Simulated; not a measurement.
Bands of LiTiS2

```
Li Ti S
1.0
     3.40790    0.00000    0.00000
    -1.70395    2.95133    0.00000
     0.00000    0.00000    5.69890
Li Ti S
1 1 2
Cartesian
  0.0000 0.0000 2.8495
  0.0000 0.0000 0.0000
  0.0000 1.9676 1.4247
  1.7040 0.9838 4.2742
```

Atoms are numbered in the order listed.

The cell comes from COD entry 1508368, which wasn't checked; take it as a given geometry. Its inner coordinates are ideal values, not refined ones.

Spin polarisation is left out, and whether a magnetic state lies lower isn't shown here.

These are results of DFT, PBE, all-electron LAPW, scalar-relativistic, not measurements.

The runs use a Γ-centred 11×11×6 k mesh, Fermi–Dirac smearing of 0.05 eV, basis error target 1 meV/atom, no spin polarisation.

Points in fractions of the reciprocal vectors of this cell: Γ (0, 0, 0), M (0.5, 0, 0), K (0.333, 0.333, 0), A (0, 0, 0.5), L (0.5, 0, 0.5), H (0.333, 0.333, 0.5). The path joins them by straight lines in the order Γ–M–K–Γ–A–L–H–A–L; legs that retrace an earlier one aren't tabulated. Energies are in eV from the Fermi level.

Q: Metal or insulator at this level of theory?

A: No gap opens: metallic or semimetallic.

Q: Tabulate bands 18 to 24, counted from the lowest band of the run, along the path.

A: 
```csv
k (1/Å),point,band 18,band 19,band 20,band 21,band 22,band 23,band 24
0.00,Γ,-3.56,-1.45,-1.20,-1.20,0.12,0.12,0.17
0.15,,-3.55,-1.66,-1.42,-1.40,0.10,0.29,0.34
0.30,,-3.52,-2.59,-1.80,-1.52,-0.04,0.58,0.64
0.46,,-3.61,-3.50,-2.21,-1.92,-0.21,0.80,0.91
0.61,,-4.47,-3.48,-2.56,-2.51,-0.35,0.96,1.18
0.76,,-4.92,-3.48,-3.14,-2.82,-0.46,1.11,1.43
0.91,,-4.72,-3.70,-3.50,-2.97,-0.52,1.22,1.61
1.06,M,-4.42,-4.04,-3.51,-3.02,-0.54,1.27,1.67
1.15,,-4.42,-4.03,-3.52,-3.16,-0.43,1.26,1.65
1.24,,-4.43,-4.02,-3.55,-3.50,-0.16,1.25,1.60
1.33,,-4.43,-3.99,-3.94,-3.61,0.14,1.23,1.53
1.42,,-4.39,-4.39,-3.97,-3.70,0.43,1.24,1.45
1.50,,-4.81,-4.32,-3.97,-3.81,0.65,1.28,1.38
1.59,,-5.16,-4.20,-3.99,-3.93,0.78,1.32,1.34
1.68,K,-5.35,-4.05,-4.05,-4.02,0.82,1.34,1.34
1.85,,-4.95,-4.29,-4.12,-3.63,0.70,1.26,1.36
2.03,,-4.95,-4.23,-3.95,-3.12,0.40,1.09,1.45
2.21,,-4.82,-3.85,-3.52,-2.54,0.14,0.89,1.45
2.38,,-3.93,-3.59,-2.87,-1.97,0.05,0.66,1.20
2.56,,-3.54,-2.82,-2.14,-1.53,0.08,0.46,0.83
2.73,,-3.55,-1.77,-1.51,-1.39,0.13,0.25,0.43
2.91,Γ,-3.56,-1.45,-1.20,-1.20,0.12,0.12,0.17
2.99,,-3.56,-1.59,-1.21,-1.21,0.12,0.12,0.25
3.07,,-3.55,-1.92,-1.23,-1.23,0.11,0.11,0.40
3.14,,-3.54,-2.36,-1.27,-1.27,0.10,0.10,0.55
3.22,,-3.53,-2.83,-1.30,-1.30,0.09,0.09,0.66
3.30,,-3.52,-3.31,-1.33,-1.33,0.07,0.07,0.74
3.38,,-3.51,-3.51,-1.35,-1.35,0.06,0.06,0.77
3.46,A,-3.51,-3.51,-1.36,-1.36,0.06,0.06,0.78
3.61,,-3.50,-3.25,-1.84,-1.55,0.12,0.25,0.96
3.76,,-3.50,-3.03,-2.73,-1.89,0.06,0.61,1.28
3.92,,-3.74,-3.53,-2.86,-2.18,-0.12,0.93,1.42
4.07,,-4.03,-3.63,-2.93,-2.34,-0.36,1.12,1.43
4.22,,-4.03,-3.76,-2.90,-2.40,-0.62,1.21,1.49
4.37,,-4.16,-3.86,-2.71,-2.40,-0.85,1.25,1.58
4.52,L,-4.24,-3.90,-2.59,-2.40,-0.95,1.25,1.62
4.61,,-4.24,-3.92,-2.62,-2.54,-0.85,1.26,1.60
4.70,,-4.26,-3.99,-2.85,-2.72,-0.62,1.27,1.54
4.79,,-4.33,-4.08,-3.18,-2.86,-0.35,1.25,1.45
4.88,,-4.52,-4.19,-3.39,-3.02,-0.06,1.18,1.32
4.96,,-4.83,-4.29,-3.45,-3.18,0.23,1.07,1.16
5.05,,-5.15,-4.36,-3.43,-3.30,0.52,0.95,0.98
5.14,H,-5.32,-4.39,-3.38,-3.38,0.80,0.83,0.83
5.31,,-4.86,-4.27,-3.38,-3.32,0.53,0.64,1.30
5.49,,-4.26,-3.95,-3.43,-3.22,0.41,0.53,1.47
5.67,,-3.92,-3.56,-3.48,-2.98,0.39,0.51,1.46
5.84,,-3.99,-3.34,-2.97,-2.74,0.35,0.55,1.55
6.02,,-3.59,-2.92,-2.91,-2.18,0.30,0.47,1.39
6.19,,-3.50,-3.19,-1.96,-1.62,0.21,0.22,1.01
6.37,A,-3.51,-3.51,-1.36,-1.36,0.06,0.06,0.78
```

Timing: the run behind this (4 atoms in its input) took 55 s (wall time) on one thread of Arm Neoverse V1. Command: `dft run input.yaml --threads 1 --pin off --max-ram 3072MiB --backend cpu --events-out ev --progress --plain --runs-dir out`. The host was shared, so the time is rough. The program was a development build.
